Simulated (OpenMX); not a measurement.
# Ge (Fd-3m) in OpenMX: notebook

The runs below take Ge through single point, with PBE.

Program: OpenMX 3.8.5. These are calculated values, not measurements. Logs are shortened: lines on timing, memory, paths and dates and some standing lists are left out, and cuts for length are marked.

**1. The structure**

The structure is cubic, space group Fd-3m (No. 227). Conventional cell: a = 5.658 Å, b = 5.658 Å, c = 5.658 Å, α = 90.00°, β = 90.00°, γ = 90.00°. Ge (site symmetry -43m) has 4 Ge at 2.45 Å as nearest neighbours.

**2. Single point, PBE (atom 1 moved by [0.0, -0.0354, -0.0354] A)**

The input, Ge.dat:

```
System.CurrrentDirectory             ./
System.Name                          Ge
DATA.PATH                            ./DFT_DATA13
level.of.stdout                      1
level.of.fileout                     0
Species.Number                       1
<Definition.of.Atomic.Species
  Ge  Ge7.0-s2p2d1           Ge_PBE13
Definition.of.Atomic.Species>

Atoms.Number                         2
Atoms.SpeciesAndCoordinates.Unit     FRAC
<Atoms.SpeciesAndCoordinates
    1  Ge    0.7375021337    0.7500000000    0.7500000000   2.000  2.000
    2  Ge    0.5000000000    0.5000000000    0.5000000000   2.000  2.000
Atoms.SpeciesAndCoordinates>

Atoms.UnitVectors.Unit               Ang
<Atoms.UnitVectors
     0.0000000000    2.8289100000    2.8289100000
     2.8289100000    0.0000000000    2.8289100000
     2.8289100000    2.8289100000    0.0000000000
Atoms.UnitVectors>

scf.XcType                           GGA-PBE
scf.SpinPolarization                 off
scf.ElectronicTemperature            580.226
scf.energycutoff                     420.0
scf.maxIter                          100
scf.EigenvalueSolver                 band
scf.Kgrid                            7 7 7
scf.Mixing.Type                      rmm-diisk
scf.Init.Mixing.Weight               0.05
scf.Min.Mixing.Weight                0.001
scf.Max.Mixing.Weight                0.3
scf.Mixing.History                   25
scf.Mixing.StartPulay                8
scf.criterion                        1.0e-8
MD.Type                              nomd
scf.fixed.grid                       0.000000000000 0.000000000000 0.000000000000
```

Potentials or basis: OpenMX 2013 PBE set, Ge7.0-s2p2d1, grid cutoff 420 Ry.

Started as:

```
openmx Ge.dat -nt 1 > Ge.std
```

Ge.out:

```text
Required cutoff energy (Ryd) for 3D-grids = 420.0000
      Used cutoff energy (Ryd) for 3D-grids = 414.4242, 414.4242, 414.4242
  Num. of grids of a-, b-, and c-axes = 40, 40, 40

  Num.Grid1.    40
  Num.Grid2.    40
  Num.Grid3.    40

  Cell_Volume =    305.551130993487 (Bohr^3)
  GridVol     =      0.004774236422 (Bohr^3)
  Cell vectors (bohr) of the grid cell (gtv)
    gtv_a =  0.000000000000,  0.133646618659,  0.133646618659
    gtv_b =  0.133646618659,  0.000000000000,  0.133646618659
    gtv_c =  0.133646618659,  0.133646618659,  0.000000000000
    |gtv_a| =  0.189004860673
    |gtv_b| =  0.189004860673
    |gtv_c| =  0.189004860673

***********************************************************

***********************************************************
                  SCF history at MD= 1
***********************************************************

   SCF=   1  NormRD=  1.000000000000  Uele= -3.008885979253
   SCF=   2  NormRD=  0.414596850860  Uele= -3.006091495217
   SCF=   3  NormRD=  0.390056459106  Uele= -3.003256829145
   SCF=   4  NormRD=  0.275396668120  Uele= -2.989621809098
   SCF=   5  NormRD=  0.194602677786  Uele= -2.979770264261
   SCF=   6  NormRD=  0.137634262694  Uele= -2.972693789875
   SCF=   7  NormRD=  0.097426830415  Uele= -2.967621712584
   SCF=   8  NormRD=  0.069020580926  Uele= -2.963987786288
   SCF=   9  NormRD=  0.001059365972  Uele= -2.954941716541
   SCF=  10  NormRD=  0.000122073307  Uele= -2.954710209099
   SCF=  11  NormRD=  0.000006109101  Uele= -2.954701455796
   SCF=  12  NormRD=  0.000001142547  Uele= -2.954703029156
   SCF=  13  NormRD=  0.000000301672  Uele= -2.954703314736
   SCF=  14  NormRD=  0.000000069836  Uele= -2.954703398377
   SCF=  15  NormRD=  0.000000019010  Uele= -2.954703416567
   SCF=  16  NormRD=  0.000000005296  Uele= -2.954703421421

***********************************************************
        Total energy (Hartree) at MD = 1
***********************************************************

  Uele.         -2.954703421421

  Ukin.          2.877310459898
  UH0.        -139.625282999851
  UH1.           0.006829396265
  Una.          -3.778842313074
  Unl.           1.247867284019
  Uxc0.         -2.551079002611
  Uxc1.         -2.551079002611
  Ucore.       134.093015680186
  Uhub.          0.000000000000
  Ucs.           0.000000000000
  Uzs.           0.000000000000
  Uzo.           0.000000000000
  Uef.           0.000000000000
  UvdW           0.000000000000
  Utot.        -10.281260497778

  Note:
[... 19 lines left out ...]
  (see also PRB 72, 045121(2005) for the energy contributions)

  Chemical potential (Hartree)      -0.156479403935

***********************************************************
           Eigenvalues (Hartree) of SCF KS-eq.
***********************************************************

   Chemical Potential (Hatree) =  -0.15647940393464
   Number of States            =   7.99999999999994
   Eigenvalues
              Up-spin           Down-spin

   kloop=0
   k1=  -0.42857 k2=  -0.42857 k3=  -0.42857

    1   -0.56031709147741  -0.56031709147741
    2   -0.43672639392533  -0.43672639392533
    3   -0.21331371769575  -0.21331371769575
    4   -0.20668417227410  -0.20668417227410
    5   -0.14590116387075  -0.14590116387075
    6   -0.01820708959561  -0.01820708959561
    7   -0.00860852539494  -0.00860852539494
    8    0.14166480340904   0.14166480340904
    9    0.19877789699615   0.19877789699615
   10    0.24176444648595   0.24176444648595
   [... 16 higher levels ...]

   kloop=1
   k1=  -0.42857 k2=  -0.42857 k3=  -0.28571

    1   -0.56333177631378  -0.56333177631378
    2   -0.41761079059020  -0.41761079059020
    3   -0.25589453572590  -0.25589453572590
    4   -0.22828305965102  -0.22828305965102
    5   -0.09434699777235  -0.09434699777235
    6   -0.02535505892735  -0.02535505892735
    7    0.02568952165969   0.02568952165969
    8    0.06929017333773   0.06929017333773
    9    0.21323158809215   0.21323158809215
   10    0.24154738555878   0.24154738555878
   [... 16 higher levels ...]

   [... 169 further k-points ...]

   kloop=171
   k1=   0.00000 k2=  -0.00000 k3=   0.00000

    1   -0.63043357204277  -0.63043357204277
    2   -0.16720694993838  -0.16720694993838
    3   -0.15808578659444  -0.15808578659444
    4   -0.15778167637018  -0.15778167637018
    5   -0.14914933684040  -0.14914933684040
    6   -0.07168787077245  -0.07168787077245
    7   -0.06505705497853  -0.06505705497853
    8   -0.05775790009599  -0.05775790009599
    9    0.11484619759920   0.11484619759920
   10    0.21589408267334   0.21589408267334
   [... 16 higher levels ...]

***********************************************************
                   Mulliken populations
***********************************************************

  Total spin moment (muB)   0.000000000

                    Up spin      Down spin     Sum           Diff
      1   Ge      1.999993861  1.999993861   3.999987722   0.000000000
      2   Ge      2.000006139  2.000006139   4.000012278   0.000000000

 Sum of MulP: up   =     4.00000 down          =     4.00000
              total=     8.00000 ideal(neutral)=     8.00000

  Decomposed Mulliken populations

    1   Ge          Up spin      Down spin     Sum           Diff
            multiple
  s           0    0.792724298  0.792724298   1.585448596   0.000000000
   sum over m      0.792724298  0.792724298   1.585448596   0.000000000
  s           1    0.011346062  0.011346062   0.022692125   0.000000000
   sum over m      0.011346062  0.011346062   0.022692125   0.000000000
   sum over m+mul  0.804070360  0.804070360   1.608140720   0.000000000
  px          0    0.354281939  0.354281939   0.708563878   0.000000000
  py          0    0.354358971  0.354358971   0.708717942   0.000000000
  pz          0    0.354359004  0.354359004   0.708718009   0.000000000
   sum over m      1.062999914  1.062999914   2.125999829   0.000000000
  px          1   -0.007287972 -0.007287972  -0.014575943   0.000000000
  py          1   -0.007263093 -0.007263093  -0.014526187   0.000000000
  pz          1   -0.007263083 -0.007263083  -0.014526165   0.000000000
   sum over m     -0.021814148 -0.021814148  -0.043628295   0.000000000
   sum over m+mul  1.041185767  1.041185767   2.082371534   0.000000000
  d3z^2-r^2   0    0.029919409  0.029919409   0.059838819   0.000000000
  dx^2-y^2    0    0.029948909  0.029948909   0.059897817   0.000000000
  dxy         0    0.031604137  0.031604137   0.063208274   0.000000000
  dxz         0    0.031604125  0.031604125   0.063208250   0.000000000
  dyz         0    0.031661154  0.031661154   0.063322308   0.000000000
   sum over m      0.154737734  0.154737734   0.309475468   0.000000000
   sum over m+mul  0.154737734  0.154737734   0.309475468   0.000000000

    2   Ge          Up spin      Down spin     Sum           Diff
            multiple
  s           0    0.792705750  0.792705750   1.585411499   0.000000000
   sum over m      0.792705750  0.792705750   1.585411499   0.000000000
  s           1    0.011346298  0.011346298   0.022692596   0.000000000
   sum over m      0.011346298  0.011346298   0.022692596   0.000000000
   sum over m+mul  0.804052047  0.804052047   1.608104095   0.000000000
  px          0    0.354267625  0.354267625   0.708535249   0.000000000
  py          0    0.354351793  0.354351793   0.708703586   0.000000000
  pz          0    0.354351827  0.354351827   0.708703654   0.000000000
   sum over m      1.062971245  1.062971245   2.125942489   0.000000000
  px          1   -0.007276897 -0.007276897  -0.014553793   0.000000000
  py          1   -0.007255508 -0.007255508  -0.014511015   0.000000000
  pz          1   -0.007255497 -0.007255497  -0.014510993   0.000000000
   sum over m     -0.021787901 -0.021787901  -0.043575802   0.000000000
   sum over m+mul  1.041183344  1.041183344   2.082366687   0.000000000
  d3z^2-r^2   0    0.029926634  0.029926634   0.059853268   0.000000000
  dx^2-y^2    0    0.029955255  0.029955255   0.059910510   0.000000000
  dxy         0    0.031611833  0.031611833   0.063223666   0.000000000
  dxz         0    0.031611821  0.031611821   0.063223641   0.000000000
  dyz         0    0.031665206  0.031665206   0.063330411   0.000000000
   sum over m      0.154770748  0.154770748   0.309541497   0.000000000
   sum over m+mul  0.154770748  0.154770748   0.309541497   0.000000000

***********************************************************
       xyz-coordinates (Ang) and forces (Hartree/Bohr)
***********************************************************

<coordinates.forces
  2
    1    Ge     4.24336   4.20801   4.20801   0.001036587878  0.008524324288  0.008524383628
    2    Ge     2.82891   2.82891   2.82891  -0.001028439877 -0.008525246099 -0.008525305436
coordinates.forces>

***********************************************************
       Fractional coordinates of the final structure
***********************************************************

     1     Ge     0.73750213370000   0.75000000000000   0.75000000000000
     2     Ge     0.50000000000000   0.50000000000000   0.50000000000000
```

It took 49 s on 1 thread of Intel Xeon Platinum 8375C at 2.90GHz (Ice Lake), shared host; peak memory 0.54 GiB.

Results:

- Free energy: -279.7683 eV
- Largest force: 0.622 eV/Å
- Band gap on the k mesh: 0.09 eV, indirect (least direct gap 0.23 eV)

Forces in eV/Å, atoms in the order of the input:
```
Ge   0.053  0.438  0.438
Ge  -0.053 -0.438 -0.438
```

Caveat: an odd mesh through Γ misses points on the zone boundary, where band edges often lie; the basis of atomic orbitals isn't converged, which shifts pressures, moduli and gaps.

(Continued in part 2 of 2.)
